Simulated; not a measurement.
SrCu4As2 from LDA upwards

The starting cell is an entry of the Crystallography Open Database (1999):

```
Sr Cu As
1.0
     2.10150    1.21330    7.81733
    -2.10150    1.21330    7.81733
     0.00000   -2.42660    7.81733
Sr Cu As
1 4 2
Direct
  0.00000 0.00000 0.00000
  0.14340 0.14340 0.14340
  0.85660 0.85660 0.85660
  0.43850 0.43850 0.43850
  0.56150 0.56150 0.56150
  0.24740 0.24740 0.24740
  0.75260 0.75260 0.75260
```

Atoms and cell were relaxed at zero pressure with plane-wave PAW DFT (one set of PAW datasets, made under PBE, for all functionals; 420 eV, r2SCAN 500 eV; 7×7×7 Γ-centred mesh, fermi-dirac occupations of width 0.100 eV; no spin polarisation, no spin-orbit coupling, no dispersion correction), keeping the symmetry (R-3m, No. 166).

How do the functionals compare with each other and with the entry?

The relaxed conventional cells:

| functional | a (Å) | c (Å) | volume (Å³/atom) | formation energy (eV/atom) |
| --- | --- | --- | --- | --- |
| LDA | 4.067 | 23.140 | 15.78 | -0.371 |
| PBEsol | 4.116 | 23.403 | 16.35 | -0.361 |
| PBE | 4.193 | 23.796 | 17.26 | -0.345 |
| r2SCAN | 4.151 | 23.669 | 16.82 | -0.408 |
| the entry | 4.203 | 23.452 | 17.08 | – |

LDA gives the smallest volume and PBE the largest, 9.3 % more, the usual order, since LDA overbinds and PBE's gradient terms loosen the lattice. Against the entry's volume: LDA -7.6 %, PBEsol -4.3 %, PBE +1.0 %, r2SCAN -1.5 %; PBE comes nearest. The formation energies span 0.06 eV an atom, lowest under r2SCAN.

Caveats: each relaxation keeps the start's symmetry, so a distorted cell may lie lower; computed cells are at 0 K with fixed nuclei, while the entry holds thermal expansion, often some tenths of a per cent in volume and more in soft crystals; formation energies are at zero smearing against the elements' usual phases under the same functional, gases as free molecules, uncorrected.

Cost: 5 timed runs behind this (inputs of 7 atoms) needed 68 s to 2.8 min of wall time each (median 75 s), on 2 threads of Intel Xeon Platinum 8488C (Sapphire Rapids). Launch command: `dft run input.yaml --threads 2 --pin off --max-ram 5632MiB --backend cpu --events-out ev --progress --plain --runs-dir out`. The hosts were shared with other jobs. The program was a development build.
